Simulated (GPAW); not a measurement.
ZnS (Wurtzite-2H):

```
Zn S
1.0
     3.81100    0.00000    0.00000
    -1.90550    3.30042    0.00000
     0.00000    0.00000    6.23400
Zn S
2 2
Direct
  0.66667 0.33333 0.50000
  0.33333 0.66667 0.00000
  0.66667 0.33333 0.88500
  0.33333 0.66667 0.38500
```

```yaml
Program: GPAW 26.7.0
Task: relaxation of cell and atoms
Functional: PBEsol
Potentials_or_basis: PAW data sets generated in the run's folder for this functional
Cutoff: 600 eV
Basis: pw
k_mesh: 5 × 5 × 3
Occupations: fermi-dirac, width 0.05 eV
Spin: no spin polarisation
```

At the start: pressure -1.3 GPa; volume 19.60 Å³/atom.

How do energy, volume and symmetry change on relaxing?

Over 9 steps the energy falls by 6.8 meV/atom and the volume is 19.21 Å³/atom (-2.0 %); space group P6_3mc (No. 186, to 0.05 Å).

Step by step:
```tsv
step	energy change (eV)	largest force (eV/Å)	pressure (GPa)	volume (Å³)
1	0.0000	0.3155	-1.25	78.41
2	-0.0067	0.2742	-1.18	78.28
3	-0.0243	0.0942	-0.36	77.32
4	-0.0258	0.0021	-0.51	77.47
5	-0.0260	0.0018	-0.45	77.40
6	-0.0269	0.0002	0.08	76.87
7	-0.0270	0.0071	0.11	76.85
8	-0.0270	0.0146	0.11	76.85
9	-0.0271	0.0187	0.09	76.86
```

Final structure:
```xyz
4
Lattice="3.7850 0.0000 0.0000 -1.8925 3.2779 0.0000 0.0000 0.0000 6.1949" Properties=species:S:1:pos:R:3 pbc="T T T"
Zn    1.8925    1.0926    3.1282
Zn    0.0000    2.1853    0.0307
S     1.8925    1.0926    5.4518
S     0.0000    2.1853    2.3543
```

Caveat: the real-space grid changes only in steps as the cell moves.

The PBEsol cell relaxation behind this (4 atoms in its input) took 3.1 min on one thread of Arm Neoverse V1. The host was shared with other jobs, which can slow a run.
